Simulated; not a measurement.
# AgBr: elastic constants

How stiff is the crystal, and how unevenly? Runs: cell and atoms relaxed (PAW); reference run (PAW); cell relaxed at 10 GPa (PAW); at 10 GPa (PAW); strain amplitude 0.0002 (PAW).

The COD entry's cell or inner coordinates are ideal or old and differ from later refinements, so a difference from it is no clean test against experiment.

Program: an electronic-structure code. Level of theory: DFT PBEsol, frozen-core PAW, scalar-relativistic unless said. These are calculated values, not measurements.

1 further run of the same task is left out (set aside as unsound or not needed).

## Step 1: The system as given

The structure is cubic, space group Fm-3m (No. 225). The conventional cell has a = 5.740 Å, b = 5.740 Å, c = 5.740 Å, α = 90.00°, β = 90.00°, γ = 90.00°. Around Ag (site symmetry m-3m) lie 6 Br at 2.87 Å. Br (site symmetry m-3m) is surrounded by 6 Ag at 2.87 Å.

Coordinates:

```cif
data_structure
_symmetry_space_group_name_H-M 'P 1'
_symmetry_Int_Tables_number 1
_cell_length_a 4.0590
_cell_length_b 4.0590
_cell_length_c 4.0590
_cell_angle_alpha 60.000
_cell_angle_beta 60.000
_cell_angle_gamma 60.000
_cell_volume 47.29
loop_
_atom_site_label
_atom_site_type_symbol
_atom_site_fract_x
_atom_site_fract_y
_atom_site_fract_z
_atom_site_occupancy
Ag1 Ag 0.00000 0.00000 0.00000 1
Br1 Br 0.50000 0.50000 0.50000 1
```

Cartesian axes are those of the input's lattice vectors. The structure goes back to a database entry.

## Step 2: Cell and atoms relaxed, PAW

Input file input.yaml:

```yaml
crystal:
  lattice:
    - [0.0, 2.87015, 2.87015]
    - [2.87015, 0.0, 2.87015]
    - [2.87015, 2.87015, 0.0]
  atoms:
    - { symbol: Ag, position: [0.0, 0.0, 0.0] }
    - { symbol: Br, position: [0.5, 0.5, 0.5] }
kpoints:
  mp_grid: { grid: [14, 14, 14] }
scf:
  occupations: { method: fermi_dirac, width: 0.1 }
hamiltonian:
  xc: pbesol
  pseudopotentials: { kind: paw }
relax:
  f_tol: 0.002
  max_steps: 80
  cell: {}
output:
  forces: true
  stress: true
  write_density: true
  write_potential: true
  elf: true
  volumetric_format: npy
```

On the command line:

```sh
dft run input.yaml --threads 1 --pin off --max-ram 2048MiB --backend cpu --events-out ev --progress --plain --runs-dir out
```

## Step 3: Reference run, PAW

Input file input.yaml:

```yaml
crystal:
  lattice:
    - [0.0, 2.83769502951, 2.83769502951]
    - [2.83769502951, 0.0, 2.83769502951]
    - [2.83769502951, 2.83769502951, 0.0]
  atoms:
    - { symbol: Ag, position: [0.0, 0.0, 0.0] }
    - { symbol: Br, position: [0.5, 0.5, 0.5] }
kpoints:
  mp_grid: { grid: [6, 6, 6] }
scf:
  occupations: { method: fixed }
hamiltonian:
  xc: pbesol
  pseudopotentials: { kind: paw }
elastic:
  mode: relaxed_ion
  stencil: two_point
  amplitude: 0.003
```

## Step 4: Cell relaxed at 10 GPa, PAW

Edit input.yaml of step 3 so:

```diff
@@ -15,5 +15,12 @@
   pseudopotentials: { kind: paw }
-elastic:
-  mode: relaxed_ion
-  stencil: two_point
-  amplitude: 0.003
+relax:
+  f_tol: 0.002
+  max_steps: 80
+  cell: { p_target: 10 }
+output:
+  forces: true
+  stress: true
+  write_density: true
+  write_potential: true
+  elf: true
+  volumetric_format: npy
```

## Step 5: At 10 GPa, PAW

Input file input.yaml:

```yaml
crystal:
  lattice:
    - [0.0, 2.71406892361, 2.71406892361]
    - [2.71406892361, 0.0, 2.71406892361]
    - [2.71406892361, 2.71406892361, 0.0]
  atoms:
    - { symbol: Ag, position: [0.0, 0.0, 0.0] }
    - { symbol: Br, position: [0.5, 0.5, 0.5] }
kpoints:
  mp_grid: { grid: [6, 6, 6] }
scf:
  occupations: { method: fixed }
hamiltonian:
  xc: pbesol
  pseudopotentials: { kind: paw }
elastic:
  mode: relaxed_ion
  stencil: two_point
  amplitude: 0.003
```

## Step 6: Strain amplitude 0.0002, PAW

Input file input.yaml:

```yaml
crystal:
  lattice:
    - [0.0, 2.83769502951, 2.83769502951]
    - [2.83769502951, 0.0, 2.83769502951]
    - [2.83769502951, 2.83769502951, 0.0]
  atoms:
    - { symbol: Ag, position: [0.0, 0.0, 0.0] }
    - { symbol: Br, position: [0.5, 0.5, 0.5] }
kpoints:
  mp_grid: { grid: [6, 6, 6] }
scf:
  occupations: { method: fixed }
hamiltonian:
  xc: pbesol
  pseudopotentials: { kind: paw }
elastic:
  mode: relaxed_ion
  stencil: two_point
  amplitude: 0.0002
```

(Steps that only read results are left out.)

Before running it: what results should come out? Wanted: C11; C12; C44; bulk, shear and Young's modulus; Debye temperature from sound speeds; universal anisotropy index.

The runs gave:

| quantity | value |
| --- | --- |
| C11 (PAW) | 78 GPa |
| C12 (PAW) | 40 GPa |
| C44 (PAW) | 7 GPa |
| bulk, shear and Young's modulus | 52, 11, 30 GPa |
| Debye temperature from sound speeds | 145 K |
| universal anisotropy index | 1.33 |

In words: All eigenvalues are positive, so the crystal is mechanically stable; by PAW K = 52 and G = 11 GPa, K/G = 4.98, on the ductile side of Pugh's rough line at 1.75, which was drawn for metals. Young's modulus runs from 20 to 51 GPa with direction. At 10 GPa K rises to 101 GPa. Cautions: frozen-core PAW files fitted under PBE, their cores solved anew for the functional of the run.

**Sources of the measured values.**

The firmest quantities here are the spin-orbit separations in X-ray photoemission from powders, since a rigid shift of the energy scale leaves them unchanged. The Br 3d separation is about 1.1 eV in a hydrothermal powder with metallic silver at its surface [4] and about 1.2 eV in solvothermal microcrystals made from LiBr with PVP [3]. The latter also give an Ag 3d separation of 6.0 eV [3].

The absolute Br 3d₅/₂ and 3d₃/₂ binding energies differ more: 67.9 and 69.0 eV for the hydrothermal powder [4], against 66.8 and 68.0 eV for the microcrystals, referred to C 1s at 284.6 eV [3]. Charge referencing may account for much of the offset. On the same scale, the microcrystals give Ag 3d₅/₂ at 367.5 eV and 3d₃/₂ at 373.5 eV, assigned to Ag⁺ in AgBr or Ag₂O [3]. The spin-orbit labels printed in [3] are interchanged and are corrected here.

For the optical gap, an absorption edge near 470 nm in precipitated particles converts to 2.64 eV [2], close to the usual indirect gap of about 2.6 eV. Lattice vibrations lower this gap relative to a static-lattice calculation.

Two gap values are more doubtful. Diffuse reflectance of microcrystals made from KBr gives about 2.40 eV [3], which is low for AgBr. A Tauc plot of (Ahν)² for a precipitated powder gives 2.60 eV [1], but that form presumes direct transitions, which in AgBr begin far higher.

Sources

[1] "Hydrothermal and Co-Precipitation Combined with Photo-Reduced Preparation of Ag/AgBr/MgBi2O6 Composites for Visible Light Degradation Toward Organics" (2024, doi:10.3390/nano14231865)
[2] "Magnetically Separable Fe3O4/AgBr Hybrid Materials: Highly Efficient Photocatalytic Activity and Good Stability" (2015, doi:10.1186/s11671-015-0952-x)
[3] "Shape tailoring of AgBr microstructures: effect of the cations of different bromide sources and applied surfactants" (2021, doi:10.1039/d0ra09144h)
[4] "Photocatalytic degradation of 2,4-dichlorophenol using nanomaterials silver halide catalysts" (2024, doi:10.1007/s11356-024-31921-1)

Wall-clock times with 2 atoms in the input: PBEsol elastic-constant run (3 runs), 6.7 to 7.2 s each; PBEsol relaxation (2 runs), 4.6 to 14 s each. They ran on one thread of Intel Xeon Platinum 8375C (Ice Lake). This isn't a like-for-like benchmark. The hosts were shared with other jobs. The program was a development build.
